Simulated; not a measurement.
The system is CrSiTe3.

```
CELL_PARAMETERS angstrom
3.41526 1.97180 7.25768
-3.41526 1.97180 7.25768
0.00000 -3.94360 7.25768
ATOMIC_POSITIONS crystal
Te 0.43975 0.07765 0.72118
Te 0.07765 0.72118 0.43975
Te 0.72118 0.43975 0.07765
Te 0.27882 0.56025 0.92235
Te 0.92235 0.27882 0.56025
Te 0.56025 0.92235 0.27882
Cr 0.66619 0.66619 0.66619
Cr 0.33381 0.33381 0.33381
Si 0.05220 0.05220 0.05220
Si 0.94780 0.94780 0.94780
```

The cell is a database's computed one.

```yaml
Program: an electronic-structure code
Task: single point
Functional: PBEsol
Potentials_or_basis: built-in PAW
Cutoff: "420 eV (not typed: the program's choice for these potentials)"
k_mesh: 5 × 5 × 5
Occupations: fermi-dirac, width 0.05 eV
Spin: collinear spin, ferromagnetic start
Starting_moments: "[0.0, 0.0, 0.0, 0.0, 0.0, 0.0, 3.0, 3.0, 0.0, 0.0] μB"
```

On this cell: pressure -2.0 GPa; largest force 0.335 eV/Å; net moment 6.00 μB per cell; site moments Te -0.07; Cr +3.07; Si +0.02 μB; band gap on the k mesh 0.50 eV, indirect (least direct gap 0.83 eV).

The same run follows on a disturbed copy (atoms moved at random, drawn with an rms of 0.05 Å):

```xyz
10
Lattice="3.4153 1.9718 7.2577 -3.4153 1.9718 7.2577 0.0000 -3.9436 7.2577" Properties=species:S:1:pos:R:3 pbc="T T T"
Te    1.2251   -1.8064    8.9687
Te   -2.2052   -0.1861    8.9881
Te    0.9736    1.9996    9.0391
Te   -0.9991   -1.9951   12.8232
Te    2.1981    0.1567   12.8103
Te   -1.1998    1.8489   12.7834
Cr    0.0294   -0.0199   14.4861
Cr   -0.0375    0.0366    7.3128
Si    0.0102    0.0386    1.1457
Si    0.0193   -0.0035   20.6710
```

Question: What does the disturbed cell give?

Answer: The energy moves by +7.0 meV/atom; pressure -1.6 GPa; largest force 0.736 eV/Å; net moment 6.00 μB per cell; site moments Te -0.06, -0.07; Cr +3.04, +3.05; Si +0.02 μB; band gap on the k mesh 0.45 eV, indirect (least direct gap 0.78 eV).

Forces on the atoms (eV/Å):
```
Te   0.339  0.373 -0.108
Te  -0.009  0.123 -0.224
Te  -0.216  0.000 -0.360
Te   0.733  0.066  0.001
Te   0.013  0.163  0.204
Te  -0.342 -0.343  0.331
Cr  -0.229  0.130  0.185
Cr   0.273 -0.192 -0.173
Si  -0.123 -0.479  0.341
Si  -0.440  0.160 -0.197
```

Stress tensor (GPa, compression positive):
```
-1.43  0.33 -0.07
 0.33 -1.96  0.16
-0.07  0.16 -1.51
```

Caveats: odd divisions of the mesh miss points on the zone boundary, where band edges often lie, so the gap on the mesh can be too wide; spin-orbit coupling is left out, which moves the levels of the heavy elements; only a ferromagnetic start was run, and an antiferromagnetic order may lie lower in energy; the PAW data sets come from PBE, with cores solved anew for the run's functional, which leaves a small shift of forces and pressure.

A k mesh can miss the band edges.

Of two timed runs behind this (PBEsol single point; inputs of 10 atoms), the shorter took 37 s of wall time and the longer 3.5 min, on 4 threads of Arm Neoverse V2. Launch command: `dft run input.yaml --threads 4 --pin off --max-ram 11264MiB --backend cpu --events-out ev --progress --plain --runs-dir out`. The hosts were shared with other jobs. The program was a development build.
